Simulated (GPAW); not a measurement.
Set up this calculation in GPAW 26.7.0, as an ASE script.

```yaml
Task: band structure
Functional: PBE
Potentials_or_basis: GPAW PAW data sets (gpaw-data 1.2.1)
Cutoff: 800 eV
Basis: pw
k_mesh: 7 × 7 × 4
Occupations: fermi-dirac, width 0.05 eV
Spin: no spin polarisation
Maxiter: 150
Band_path: GMKGALHA,LM,KH
Band_points: 100
```

The structure of MgTe lies in POSCAR:

```
MgTe
1.0
    4.5200000000      0.0000000000      0.0000000000
   -2.2600000000      3.9144348251      0.0000000000
    0.0000000000      0.0000000000      7.3300000000
Te Mg
2 2
Direct
    0.6666666667      0.3333333333      0.8850000000
    0.3333333333      0.6666666667      0.3850000000
    0.6666666667      0.3333333333      0.5000000000
    0.3333333333      0.6666666667      0.0000000000
```

One way to write it, as run:

run.py

```python
from ase.dft.bandgap import bandgap
from ase.io import read, write
from ase.units import Bohr, GPa
from gpaw import GPAW, PW
from gpaw.elf import elf_from_dft_calculation

atoms = read('POSCAR')

calc = GPAW(mode=PW(800),
            xc='PBE',
            kpts={'size': (7, 7, 4), 'gamma': True},
            occupations={'name': 'fermi-dirac', 'width': 0.05},
            nbands=28,
            convergence={'density': 1e-05, 'energy': 1e-05},
            maxiter=150,
            txt='gpaw.txt')
atoms.calc = calc
energy = atoms.get_potential_energy()
forces = atoms.get_forces()
stress = atoms.get_stress()
calc.write('gs.gpw')
write('result.traj', atoms)
print(f'Energy: {energy:.6f} eV')
print('Forces (eV/A):')
print(forces.round(4))
print('Stress (GPa):', (stress / GPa).round(3))
print('Fermi level:', round(calc.get_fermi_level(), 4), 'eV')
print(f'Gap: {bandgap(calc)[0]:.4f} eV, direct: {bandgap(calc, direct=True)[0]:.4f} eV')

# fields on the real-space grid
write('density.cube', atoms, data=calc.get_pseudo_density() * Bohr**3)
write('potential.cube', atoms, data=calc.get_electrostatic_potential())
write('elf.cube', atoms, data=elf_from_dft_calculation(calc).data)

path = atoms.cell.bandpath('GMKGALHA,LM,KH', npoints=100, eps=1e-4)
bs_calc = calc.fixed_density(kpts=path, symmetry='off', nbands=49,
                             convergence={'bands': 'CBM+6.0', 'eigenstates': 1e-6}, txt='bands.txt')
bs = bs_calc.band_structure()
bs.write('bs.json')
print(f'Gap on the path: {bandgap(bs_calc)[0]:.4f} eV')
```

Potentials or basis: GPAW PAW data sets (gpaw-data 1.2.1), pw.

Command:

```bash
$ OMP_NUM_THREADS=1 python run.py
```

Results of the run:

| Property | Result |
| --- | --- |
| Pressure | 2.4 GPa |
| Largest force | 0.235 eV/Å |
| Band gap on the k mesh | 2.57 eV, direct |
| Band gap along the path | 2.57 eV, direct |

Caveat: spin-orbit coupling is left out, which moves the levels of the heavy elements.

Wall time 6.4 min on 1 thread of Arm Neoverse V2, with other jobs on the host, peak memory 1 GiB.
